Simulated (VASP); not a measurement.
The system is MoW.

```xyz
2
Lattice="1.5793 -2.2343 0.0000 1.5793 2.2343 0.0000 0.0000 0.0000 4.4866" Properties=species:S:1:pos:R:3 pbc="T T T"
W     1.5793    0.0000    2.2433
Mo    0.0000    0.0000    0.0000
```

The cell comes from a database or a generator and needn't be the stable form of this composition.

```yaml
Program: VASP 6.6.1
Task: relaxation of cell and atoms
Functional: PBEsol
Potentials_or_basis: VASP PAW PBE potentials, release 64 (W_sv, Mo_sv)
Cutoff: 600 eV
k_mesh: 8 × 8 × 6
Occupations: fermi-dirac, width 0.05 eV
Spin: no spin polarisation
```

At the start: pressure -5.2 GPa; volume 15.83 Å³/atom.

Q: Where does the relaxation end?

A: Over 7 steps the energy falls by 5.9 meV/atom and the volume is 15.55 Å³/atom (-1.8 %); space group Cmmm (No. 65, to 0.05 Å).

The path:
```tsv
step	energy change (eV)	largest force (eV/Å)	pressure (GPa)	volume (Å³)
1	0.0000	0.0000	-5.23	31.66
2	0.0904	0.0000	19.80	29.35
3	-0.0105	0.0000	0.14	31.08
4	-0.0105	0.0000	0.27	31.07
5	-0.0118	0.0000	-0.01	31.09
6	-0.0118	0.0000	-0.01	31.09
7	-0.0118	0.0000	0.00	31.09
```

Final structure:
```xyz
2
Lattice="1.5738 -2.2328 0.0000 1.5738 2.2328 0.0000 0.0000 0.0000 4.4242" Properties=species:S:1:pos:R:3 pbc="T T T"
W     1.5738    0.0000    2.2121
Mo    0.0000    0.0000    0.0000
```

Caveat: the PAW data sets were made with another functional, which shifts forces and pressure a little.

Time and hardware: the PBEsol cell relaxation behind this (2 atoms in its input) took 92 s of wall time on one MPI rank of Intel Xeon 6975P-C (Granite Rapids). The command was `mpirun -np 1 vasp_std > vasp.out`. The host was shared with other jobs, which can slow a run.
